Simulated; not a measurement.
Space group Fd-3m:1 (No. 227). a = 8.636 Å, b = 8.636 Å, c = 8.636 Å, α = 90.00°, β = 90.00°, γ = 90.00°
| atom | site | symmetry | x | y | z |
| --- | --- | --- | --- | --- | --- |
| Ti | 32e | .3m | 0.8812 | 0.1188 | 0.1188 |
| C | 16c | .-3m | 0.1250 | 0.1250 | 0.1250 |

Equation of state of this Ti2C structure (not necessarily the ground state), with shape and atoms relaxed at each volume where symmetry leaves them free. It has no gap at any of these volumes. These are results of DFT PBE, scalar-relativistic, plane waves, PAW, not measurements.

Settings: cutoff 420 eV, Γ-centred mesh 8×8×8 on the computed 12-atom cell, Gaussian smearing of 0.10 eV; no spin polarisation.

| V (Å³/atom) | E − E(largest V) (meV/atom) | P (GPa) |
| --- | --- | --- |
| 11.806 | 56.01 | 23.30 |
| 12.209 | 6.45 | 16.11 |
| 12.611 | -26.14 | 9.90 |
| 13.013 | -44.11 | 4.56 |
| 13.416 | -49.65 | -0.02 |
| 13.818 | -44.57 | -3.90 |
| 14.221 | -30.47 | -7.20 |
| 14.758 | 0.00 | -10.83 |

Q: Fit a third-order Birch–Murnaghan equation to E(V).

A: V0 = 13.41 Å³/atom, B0 = 140 GPa, B0' = 4.3.

Wall-clock times with 12 atoms in the input, where recorded: PBE relaxation (7 runs), 23 to 34 s each; PBE cell relaxation, 50 s. They ran on 2 threads of Arm Neoverse V2. The times give a sense of scale, and aren't a controlled comparison. The hosts were shared, and the program was a development build.
